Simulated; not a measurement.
I need a single point of Al2O3, space group C2/c. Use the program through its Python package. Level of theory: r2SCAN, PAW, cutoff 612 eV, 4×4×4 k-points, fixed occupations.

```
CELL_PARAMETERS angstrom
4.43348 -2.86990 0.00000
4.43348 2.86990 0.00000
-2.18855 0.00000 4.65786
ATOMIC_POSITIONS crystal
Al 0.07275 0.25798 0.58104
Al 0.92725 0.74202 0.41896
Al 0.25798 0.07275 0.08104
Al 0.74202 0.92725 0.91896
O 0.18062 0.39269 0.35495
O 0.04264 0.95736 0.25000
O 0.60731 0.81938 0.14505
O 0.81938 0.60731 0.64505
O 0.95736 0.04264 0.75000
O 0.39269 0.18062 0.85495
```

`scf.py`:
```python
# -*- coding: utf-8 -*-
"""Single point of Al2O3."""

from pathlib import Path
import logging
import sys

import dft as az
from ase import Atoms
from ase.data import atomic_numbers
import numpy as np
import spglib

logging.basicConfig(stream=sys.stdout, format="%(levelname)s:%(name)s:%(message)s")
logger = logging.getLogger("dft_job")
logger.setLevel(logging.INFO)


def main():
    atoms = Atoms(
        ["Al", "Al", "Al", "Al", "O", "O", "O", "O", "O", "O"],
        scaled_positions=[
            (0.07275, 0.25798, 0.58104),
            (0.92725, 0.74202, 0.41896),
            (0.25798, 0.07275, 0.08104),
            (0.74202, 0.92725, 0.91896),
            (0.18062, 0.39269, 0.35495),
            (0.04264, 0.95736, 0.25),
            (0.60731, 0.81938, 0.14505),
            (0.81938, 0.60731, 0.64505),
            (0.95736, 0.04264, 0.75),
            (0.39269, 0.18062, 0.85495),
        ],
        cell=[
            (4.43348, -2.8699, 0.0),
            (4.43348, 2.8699, 0.0),
            (-2.18855, 0.0, 4.65786),
        ],
        pbc=True,
    )
    crystal = az.Crystal.from_ase(atoms)

    # functional, basis and sampling
    setup = (
        crystal.calculation()
        .functional("r2scan")
        .basis(45 * az.Ry)
        .kpoints(4, center="gamma")
        .occupations("fixed")
        .scf(tolerance=1e-08)
        .stress()
        .band_densities([("v1", "v1"), ("c1", "c1")])
        .density()
        .potential()
        .electron_localization_function()
        .output_files(volumetric_format="npy")
    )
    session = setup.session()
    planned = session.plan(threads=1)
    res = planned.execute()
    report = res.report

    for key in ("converged", "n_iterations", "n_electrons", "n_kpoints", "n_pw", "n_symmetry_ops", "free_energy_ev", "fermi_energy_ev"):
        logger.info(f"{key:18s} {report[key]}")

    spg_cell = (res.lattice.cell_ang, [s.position_frac for s in res.lattice.sites], [atomic_numbers[s.symbol] for s in res.lattice.sites])
    # space group as spglib finds it
    for tolerance in (1e-5, 1e-3, 1e-1):
        logger.info(f"symprec {tolerance:g} A: {spglib.get_spacegroup(spg_cell, symprec=tolerance)}")
    print("operations used by the run:", report["n_symmetry_ops"])

    # pressure is a third of the trace
    sigma = report["stress_gpa"]
    voigt = [sigma[0][0], sigma[1][1], sigma[2][2], sigma[1][2], sigma[0][2], sigma[0][1]]
    print("stress xx yy zz yz xz xy (GPa, compression positive):", " ".join(f"{s:.3f}" for s in voigt))
    print("P =", round(10 * float(np.mean(voigt[:3])), 2), "kbar")

    used = report["setup"]
    print("cutoffs (eV):", used["ecut_ev"], used["ecutrho_ev"], " FFT grid:", used["fft_dense"])
    logger.info("cell volume {:.3f} A^3, {} symmetry operations".format(used["cell_volume_ang3"], used["n_sym_ops"]))

    # how spread out the top filled and lowest empty bands are
    for name, window in zip(("top filled band", "lowest empty band"), res.band_densities().windows):
        field = window.outcome.density.channels[0].density_e_per_ang3
        ratio = field.mean() ** 2 / np.mean(field ** 2)
        logger.info(f"{name}: band {window.window.first}, participation ratio {ratio:.3f} of the cell")

    folder = Path(res.write_results("fields"))
    logger.info("densities in e/A^3, potentials in eV, ELF without unit")
    for name in sorted(p.name for p in folder.glob("*.npy")):
        field = np.load(folder / name)
        logger.info(f"{name:16s} {str(field.shape):16s} min {field.min():10.4f}  mean {field.mean():10.4f}  max {field.max():10.4f}")


if __name__ == "__main__":
    main()
```

Running `python scf.py` prints:
```text
DeckWarning: output.stress: scf.convergence.dr2_threshold = 1e-8 eV is looser than the 1e-9 eV advised for a printed stress (1e-10 eV for each atom of the cell: 10). What an SCF threshold leaves in a stress goes as its square root, and in the free energy as the threshold itself, and one threshold admits the most on a small cell: of the crystals measured, under no hybrid functional and no lock of the moments, on runs that ended without the residual-converged pass, on stresses that held no [...]
INFO:dft_job:converged          True
INFO:dft_job:n_iterations       8
INFO:dft_job:n_electrons        48.0
INFO:dft_job:n_kpoints          24
INFO:dft_job:n_pw               4103
INFO:dft_job:n_symmetry_ops     4
INFO:dft_job:free_energy_ev     -5589.1929844327315
INFO:dft_job:fermi_energy_ev    3.1621415182133386
INFO:dft_job:symprec 1e-05 A: C2/c (15)
INFO:dft_job:symprec 0.001 A: C2/c (15)
INFO:dft_job:symprec 0.1 A: C2/c (15)
operations used by the run: 4
stress xx yy zz yz xz xy (GPa, compression positive): -4.412 -4.850 -4.515 -0.000 0.432 0.000
P = -45.92 kbar
cutoffs (eV): 612.25619053473 2449.02476213892  FFT grid: [45, 45, 45]
INFO:dft_job:cell volume 118.530 A^3, 4 symmetry operations
INFO:dft_job:top filled band: band 24, participation ratio 0.096 of the cell
INFO:dft_job:lowest empty band: band 25, participation ratio 0.407 of the cell
INFO:dft_job:densities in e/A^3, potentials in eV, ELF without unit
INFO:dft_job:bands_c1_c1.rho.npy (45, 45, 45)     min     0.0008  mean     0.0169  max     0.3291
INFO:dft_job:bands_c1_c1.rho_filtered.npy (45, 45, 45)     min     0.0008  mean     0.0161  max     0.2395
INFO:dft_job:bands_c1_c1.rho_soft.npy (45, 45, 45)     min     0.0008  mean     0.0161  max     0.2499
INFO:dft_job:bands_v1_v1.rho.npy (45, 45, 45)     min     0.0001  mean     0.0169  max     0.8069
INFO:dft_job:bands_v1_v1.rho_filtered.npy (45, 45, 45)     min     0.0001  mean     0.0127  max     0.3223
INFO:dft_job:bands_v1_v1.rho_soft.npy (45, 45, 45)     min     0.0001  mean     0.0129  max     0.3437
INFO:dft_job:elf.npy          (45, 45, 45)     min     0.0022  mean     0.3010  max     0.8599
INFO:dft_job:rho.npy          (45, 45, 45)     min     0.0067  mean     0.4050  max     7.5731
INFO:dft_job:v_es.npy         (45, 45, 45)     min   -53.5631  mean     2.9190  max    11.8123
INFO:dft_job:v_tot.npy        (45, 45, 45)     min   -75.4078  mean    -6.8975  max     9.2981
```
(Warnings from the package without file and line, shortened.)

Caveats:
- Total energies depend on the potentials; only differences at equal settings carry meaning. A total without «per atom» is that of the cell as typed.
- With fixed filling the reported Fermi level is the top filled level among the k-points of the SCF.
- Only differences from the Fermi energy are physical; the zero of the scale is a convention.
- Grid values close to the nuclei reflect the PAW or pseudopotential construction, not the all-electron fields.
- The structure comes from a database of computed cells and needn't be a stable or known phase.
- Levels are Kohn-Sham eigenvalues on this mesh.
- Finished in 10 s on 1 thread of AMD EPYC 9R45 96-Core Processor (Zen 5), on a shared host, peak memory 0.91 GiB.

(A comment or docstring line of the script was reworded after the run, the code is as it ran; lines on the test bed's own set-up are left out of the output.)
